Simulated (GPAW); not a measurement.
# ZnSe (Stilleite) (F-43m) in GPAW: a series of runs

Aim: see how the results for ZnSe (Stilleite) move with the level of theory and the settings. Levels: SCAN+D4, TPSS, AM05+D4, MS2. Tasks: equation of state, band structure.

All numbers are computed with GPAW 26.7.0; they aren't measurements. Logs are shortened: lines on timing, memory, paths and dates and some standing lists are left out, and cuts for length are marked. The log counts tension as positive stress, the text compression.

**What was measured.**

From “Alloy Disordering Effects on the Thermal Conductivity and Energy Gap Temperature Dependence of Cd1−xZnxSe Ternary Crystals Grown by the Bridgman Method”, 2023, pmc:10253836, for a bulk crystal of ZnSe at 300 K: band gap 2.695 ± 0.003 eV (an exciton energy, a little under the gap).

The runs below are set against these values where they give the same quantity.

## Step 1: Starting point

The structure is cubic, space group F-43m (No. 216). Conventional cell: a = 5.668 Å, b = 5.668 Å, c = 5.668 Å, α = 90.00°, β = 90.00°, γ = 90.00°. Around Se (site symmetry -43m) lie 4 Zn at 2.45 Å. Around Zn (site symmetry -43m) lie 4 Se at 2.45 Å.

## Step 2: Equation of state, SCAN+D4

Input file run.py:

```python
import spglib
from ase import Atoms
from ase.calculators.mixing import SumCalculator
from ase.eos import EquationOfState
from ase.io import Trajectory, read
from ase.units import GPa
from dftd4.ase import DFTD4
from gpaw import GPAW, PW

atoms = read('ZnSe.cif')
cell, positions, numbers = spglib.find_primitive(
    (atoms.cell[:], atoms.get_scaled_positions(), atoms.numbers), symprec=1e-4)
atoms = Atoms(numbers, cell=cell, scaled_positions=positions, pbc=True)

traj = Trajectory('eos.traj', 'w')
volumes, energies = [], []
for x in [0.94, 0.96, 0.98, 1.0, 1.02, 1.04, 1.06]:
    a = atoms.copy()
    a.set_cell(atoms.cell * x**(1 / 3), scale_atoms=True)
    calc = GPAW(mode=PW(600),
                xc='MGGA_X_SCAN+MGGA_C_SCAN',
                kpts={'size': (7, 7, 7), 'gamma': True},
                occupations={'name': 'fermi-dirac', 'width': 0.05},
                nbands=18,
                convergence={'density': 1e-05, 'energy': 1e-05},
                maxiter=150,
                txt=f'eos-{x:.2f}.txt')
    a.calc = SumCalculator([calc, DFTD4(method='scan')])
    energies.append(a.get_potential_energy())
    volumes.append(a.get_volume())
    p = -a.get_stress()[:3].mean() / GPa
    calc.write(f'eos-{x:.2f}.gpw')
    traj.write(a)
    print(f'{x:.2f} {volumes[-1]:10.4f} A^3 {energies[-1]:14.6f} eV {p:9.3f} GPa', flush=True)

v0, e0, B = EquationOfState(volumes, energies, eos='birchmurnaghan').fit()
print(f'V0 = {v0:.4f} A^3, E0 = {e0:.6f} eV, B0 = {B / GPa:.2f} GPa')
```

Input file ZnSe.cif:

```cif
data_ZnSe
_cell_length_a 5.66760000
_cell_length_b 5.66760000
_cell_length_c 5.66760000
_cell_angle_alpha 90.00000000
_cell_angle_beta 90.00000000
_cell_angle_gamma 90.00000000
_space_group_name_H-M_alt 'F-43m'
_space_group_name_Hall 'F -4 2 3'
_space_group_IT_number 216
loop_
_space_group_symop_operation_xyz
'x,y,z'
'y,-x,-z'
'-x,-y,z'
'-y,x,-z'
'x,-y,-z'
'y,x,z'
'-x,y,-z'
'-y,-x,z'
'z,x,y'
'-z,y,-x'
'z,-x,-y'
'-z,-y,x'
'-z,x,-y'
'z,y,x'
'-z,-x,y'
'z,-y,-x'
'y,z,x'
'-x,-z,y'
'-y,z,-x'
'x,-z,-y'
'-y,-z,x'
'x,z,y'
'y,-z,-x'
'-x,z,-y'
'x,y+1/2,z+1/2'
'y,-x+1/2,-z+1/2'
'-x,-y+1/2,z+1/2'
'-y,x+1/2,-z+1/2'
'x,-y+1/2,-z+1/2'
'y,x+1/2,z+1/2'
'-x,y+1/2,-z+1/2'
'-y,-x+1/2,z+1/2'
'z,x+1/2,y+1/2'
'-z,y+1/2,-x+1/2'
'z,-x+1/2,-y+1/2'
'-z,-y+1/2,x+1/2'
'-z,x+1/2,-y+1/2'
'z,y+1/2,x+1/2'
'-z,-x+1/2,y+1/2'
'z,-y+1/2,-x+1/2'
'y,z+1/2,x+1/2'
'-x,-z+1/2,y+1/2'
'-y,z+1/2,-x+1/2'
'x,-z+1/2,-y+1/2'
'-y,-z+1/2,x+1/2'
'x,z+1/2,y+1/2'
'y,-z+1/2,-x+1/2'
'-x,z+1/2,-y+1/2'
'x+1/2,y,z+1/2'
'y+1/2,-x,-z+1/2'
'-x+1/2,-y,z+1/2'
'-y+1/2,x,-z+1/2'
'x+1/2,-y,-z+1/2'
'y+1/2,x,z+1/2'
'-x+1/2,y,-z+1/2'
'-y+1/2,-x,z+1/2'
'z+1/2,x,y+1/2'
'-z+1/2,y,-x+1/2'
'z+1/2,-x,-y+1/2'
'-z+1/2,-y,x+1/2'
'-z+1/2,x,-y+1/2'
'z+1/2,y,x+1/2'
'-z+1/2,-x,y+1/2'
'z+1/2,-y,-x+1/2'
'y+1/2,z,x+1/2'
'-x+1/2,-z,y+1/2'
'-y+1/2,z,-x+1/2'
'x+1/2,-z,-y+1/2'
'-y+1/2,-z,x+1/2'
'x+1/2,z,y+1/2'
'y+1/2,-z,-x+1/2'
'-x+1/2,z,-y+1/2'
'x+1/2,y+1/2,z'
'y+1/2,-x+1/2,-z'
'-x+1/2,-y+1/2,z'
'-y+1/2,x+1/2,-z'
'x+1/2,-y+1/2,-z'
'y+1/2,x+1/2,z'
'-x+1/2,y+1/2,-z'
'-y+1/2,-x+1/2,z'
'z+1/2,x+1/2,y'
'-z+1/2,y+1/2,-x'
'z+1/2,-x+1/2,-y'
'-z+1/2,-y+1/2,x'
'-z+1/2,x+1/2,-y'
'z+1/2,y+1/2,x'
'-z+1/2,-x+1/2,y'
'z+1/2,-y+1/2,-x'
'y+1/2,z+1/2,x'
'-x+1/2,-z+1/2,y'
'-y+1/2,z+1/2,-x'
'x+1/2,-z+1/2,-y'
'-y+1/2,-z+1/2,x'
'x+1/2,z+1/2,y'
'y+1/2,-z+1/2,-x'
'-x+1/2,z+1/2,-y'
loop_
_atom_site_label
_atom_site_type_symbol
_atom_site_symmetry_multiplicity
_atom_site_Wyckoff_symbol
_atom_site_fract_x
_atom_site_fract_y
_atom_site_fract_z
_atom_site_occupancy
Se1 Se 4 c 0.2500000000 0.2500000000 0.2500000000 1
Zn1 Zn 4 a 0.0000000000 0.0000000000 0.0000000000 1
```

Potentials or basis: GPAW PAW data sets (gpaw-data 1.2.1), pw.

The run is started by

```console
OMP_NUM_THREADS=1 python run.py
```

What it wrote:

```text
__  _  _
 | _ |_)|_||  |
 |__||  | ||/\| - 26.7.0

Input parameters:
  mode=PW(ecut=600.0),
  convergence={'density': 1e-05, 'energy': 1e-05},
  kpts=MonkhorstPack(size=(7, 7, 7), gamma=True),
  maxiter=150,
  nbands=18,
  occupations=Occupations(name='fermi-dirac', width=0.05),
  xc=XC(name='MGGA_X_SCAN+MGGA_C_SCAN')

Diagonalizing LCAO Hamiltonian
Converting LCAO to pw mode

           Se

       Zn

Atoms  # Å, Bohr magnetons
|   | symbol |        x |        y |        z |    initial magnetic moments |
|---|--------|----------|----------|----------|-----------------------------|
| 0 |     Se | 1.387976 | 1.387976 | 1.387976 | ( 0.0000,  0.0000,  0.0000) |
| 1 |     Zn | 0.000000 | 0.000000 | 0.000000 | ( 0.0000,  0.0000,  0.0000) |

Unit cell  # Å
| periodic |        x |        y |        z |  lengths |    angles |
|----------|----------|----------|----------|----------|-----------|
|      yes | 0.000000 | 2.775951 | 2.775951 | 3.925788 | 60.000000 |
|      yes | 2.775951 | 0.000000 | 2.775951 | 3.925788 | 60.000000 |
|      yes | 2.775951 | 2.775951 | 0.000000 | 3.925788 | 60.000000 |

Number of symmetries: 24
Symmetry operations  # r_c * U_cc + t_c -> r_c
|    | kind |            matrix            |
|----|------|------------------------------|
|  0 |  E   |  1, 0, 0,  0, 1, 0,  0, 0, 1 |
|  1 |  σ   |  1, 0, 0,  0, 0, 1,  0, 1, 0 |
|  2 |  σ   |  1, 0,-1,  0, 1,-1,  0, 0,-1 |
|  3 |  C3  |  1, 0,-1,  0, 0,-1,  0, 1,-1 |
|  4 |  C3  |  1,-1, 0,  0,-1, 1,  0,-1, 0 |
|  5 |  σ   |  1,-1, 0,  0,-1, 0,  0,-1, 1 |
|  6 |  σ   |  0, 1, 0,  1, 0, 0,  0, 0, 1 |
|  7 |  C3  |  0, 1, 0,  0, 0, 1,  1, 0, 0 |
|  8 |  C2  |  0, 1,-1,  1, 0,-1,  0, 0,-1 |
|  9 |  S4  |  0, 1,-1,  0, 0,-1,  1, 0,-1 |
| 10 |  C3  |  0, 0, 1,  1, 0, 0,  0, 1, 0 |
| 11 |  σ   |  0, 0, 1,  0, 1, 0,  1, 0, 0 |
| 12 |  S4  |  0, 0,-1,  1, 0,-1,  0, 1,-1 |
| 13 |  C3  |  0, 0,-1,  0, 1,-1,  1, 0,-1 |
| 14 |  S4  |  0,-1, 1,  1,-1, 0,  0,-1, 0 |
| 15 |  C2  |  0,-1, 1,  0,-1, 0,  1,-1, 0 |
| 16 |  C3  |  0,-1, 0,  1,-1, 0,  0,-1, 1 |
| 17 |  S4  |  0,-1, 0,  0,-1, 1,  1,-1, 0 |
| 18 |  S4  | -1, 1, 0, -1, 0, 1, -1, 0, 0 |
| 19 |  C3  | -1, 1, 0, -1, 0, 0, -1, 0, 1 |
| 20 |  C3  | -1, 0, 1, -1, 1, 0, -1, 0, 0 |
| 21 |  S4  | -1, 0, 1, -1, 0, 0, -1, 1, 0 |
| 22 |  σ   | -1, 0, 0, -1, 1, 0, -1, 0, 1 |
| 23 |  C2  | -1, 0, 0, -1, 0, 1, -1, 1, 0 |

BZ-sampling:
  Number of BZ points: 343
  Number of IBZ points: 20

  Monkhorst-Pack size: [7, 7, 7]
  Monkhorst-Pack shift: [0, 0, 0]

K-points  # in reciprocal-cell coordinates
|     |                                coordinates |     weight |
|-----|--------------------------------------------|------------|
|   0 | (  0.00000000,   0.00000000,   0.00000000) | 0.00291545 |
|   1 | (  0.14285714,   0.14285714,   0.00000000) | 0.01749271 |
|   2 | (  0.14285714,   0.14285714,   0.14285714) | 0.02332362 |
|   3 | (  0.28571429,   0.14285714,   0.14285714) | 0.03498542 |
|   4 | (  0.28571429,   0.28571429,   0.00000000) | 0.01749271 |
|   5 | (  0.28571429,   0.28571429,   0.14285714) | 0.06997085 |
|   6 | (  0.28571429,   0.28571429,   0.28571429) | 0.02332362 |
|   7 | (  0.42857143,  -0.28571429,  -0.28571429) | 0.03498542 |
|   8 | (  0.42857143,   0.28571429,  -0.42857143) | 0.13994169 |
|   9 | (  0.42857143,   0.28571429,  -0.28571429) | 0.06997085 |
| ... |                                            |            |
|  19 | (  0.42857143,   0.42857143,   0.42857143) | 0.02332362 |

Plane wave coefficients: 1442
Cutoff: 600.0 eV

Spin-components: 1 (collinear spins)
Bands:           18
Projectors:      11
Spin-degeneracy: 2
Datatype:        complex128

Parallelization:
  kpt:    1
  domain: 1
  band:   1

Density:
  Valence electrons: 18.0
  Components: 1
  Grid points: [24 24 24]
  Charge: 0.0  # |e|

Potential:
  Grid points: [24 24 24]

species:
  Se:
    name:    Selenium
    Z:       34.0
    valence: 6
    core:    28
    charge:  0.0  # [|e|]
    compensation charges:
      type: gauss
      rc: 0.27  # [Å]
      lmax: 2
    cutoffs:
      filter: 1.77  # [Å]
      core: 2.67  # [Å]
    projectors
    | kind |    occ | energy [eV] | rcut [Å] |
    |------|--------|-------------|----------|
    |   4s |  2.000 |     -17.277 |    0.847 |
    |   4p |  4.000 |      -6.512 |    1.005 |
    |    s |        |       9.935 |    0.847 |
    |    p |        |      20.699 |    1.005 |
    |    d |        |       0.000 |    0.847 |

    Using partial waves for Se as LCAO basis

  Zn:
    name:    Zinc
    Z:       30.0
    valence: 12
    core:    18
    charge:  0.0  # [|e|]
    compensation charges:
      type: gauss
      rc: 0.37  # [Å]
      lmax: 2
    cutoffs:
      filter: 2.14  # [Å]
      core: 2.28  # [Å]
    projectors
    | kind |    occ | energy [eV] | rcut [Å] |
    |------|--------|-------------|----------|
    |   4s |  2.000 |      -5.977 |    1.286 |
    |   4p |  0.000 |      -1.117 |    1.270 |
    |   3d | 10.000 |     -10.142 |    1.180 |
    |    s |        |      21.234 |    1.286 |
    |    p |        |      26.095 |    1.270 |
    |    d |        |      17.070 |    1.180 |

    Using partial waves for Zn as LCAO basis

Reference energy: -114964.858784  # eV

eigensolver:
  PPCG
  Converge bands: occupied
  niter=2

density mixing:
  MSR1-Mixer
  Pratt-step length: 0.05
  Maximum mixing coefficient: 0.75
  Old densities: 10
  SVD Regularization: 0.005
  Good broyden scale: 1.0
  Trust region scale: 1.0
  Backstep threshold: 4.0
  History deletion threshold: 6.0
  Fourier metric: weight=20.0, sigma=0.015

occupation numbers:
  Fermi-Dirac:
    width: 0.0500  # eV

poisson solver:
  ecut: 4800.0  # eV

xc functional:
  name: MGGA_X_SCAN+MGGA_C_SCAN with 2 nearest neighbor stencil

convergence criteria:
- Maximum integral of absolute [dens]ity change: 1e-05 electrons / valence electron
- Maximum [total energy] change in last 3 cyles: 1e-05 eV / valence electron
- Maximum integral of absolute [eigenst]ate change: 4e-08 eV^2 / valence electron
maximum number of iterations: 150

SCF iterations
|iter     | |      energy | eigst |  dens |
|---------|-|-------------|-------|-------|
|iter:   1| |  -34.097572 | -0.28 |       |
|iter:   2| |  -32.524000 | -0.89 | -1.29 |
|iter:   3| |  -32.765681 | -1.30 | -1.29 |
|iter:   4| |  -32.541800 | -1.20 | -1.35 |
|iter:   5| |  -32.525834 | -2.25 | -1.92 |
|iter:   6| |  -32.529891 | -2.57 | -2.16 |
|iter:   7| |  -32.529853 | -4.33 | -3.02 |
|iter:   8| |  -32.529869c| -5.12 | -3.45 |
|iter:   9| |  -32.529868c| -6.58 | -3.86 |
|iter:  10| |  -32.529868c| -7.76c| -4.80 |
|iter:  11| |  -32.529868c| -8.06c| -5.58c|

Converged in 11 steps
Energy contributions relative to reference atoms: (reference = -114964.858784)

Energy contributions:
  Kinetic:          29.220467
  Coulomb:         -25.022517
  Zero:             -0.144838
  External:          0.000000
  Xc:              -36.582979
  Entropy:          -0.000000
  Spinorbit:         0.000000
  ----------------------------
  Free energy:     -32.529868
  Extrapolated:    -32.529868

dipole moment: (-14.152330, -14.152330, -14.152330)  # |e|*Ang

Fermi level: 5.370
Eigenvalues  # (at kpt = [0.000, 0.000, 0.000])
| band index |      eig [eV] | occ [0-2] |
|------------|---------------|-----------|
|          0 |        -9.931 |     2.000 |
|          1 |        -2.653 |     2.000 |
|          2 |        -2.653 |     2.000 |
|          3 |        -2.653 |     2.000 |
|          4 |        -2.178 |     2.000 |
|          5 |        -2.178 |     2.000 |
[... 10 lines left out ...]
|         16 |        18.169 |     0.000 |
|         17 |        18.169 |     0.000 |

Gap: 2.042 eV
Transition (v -> c):
  (s=0, k=0, n=8, [0.00, 0.00, 0.00]) -> (s=0, k=0, n=9, [0.00, 0.00, 0.00])
No difference between direct/indirect transitions

Stress tensor  # eV/Ang^3
|         x |         y |         z |
|-----------|-----------|-----------|
| -0.023011 |  0.000000 |  0.000000 |
|  0.000000 | -0.023011 | -0.000000 |
|  0.000000 | -0.000000 | -0.023011 |

# Writing to eos-0.94.gpw (mode='')
```

It took 3.9 min on 1 thread of Arm Neoverse V2, shared host; peak memory 0.92 GiB.

What came out:

```yaml
Equilibrium_volume: "22.28 Å³/atom (rough: see the caveat)"
Bulk_modulus: 69 GPa (rough)
```

Energy against volume, from the lowest point:
```tsv
volume (Å³/atom)	energy (meV/atom)
21.391	8.17
21.846	1.88
22.301	0.00
22.757	2.21
23.212	7.82
23.667	16.61
24.122	28.27
```

Caveat: the PAW data sets were made with another functional, which shifts forces and pressure a little.

(Part 1 of 2 ends here.)
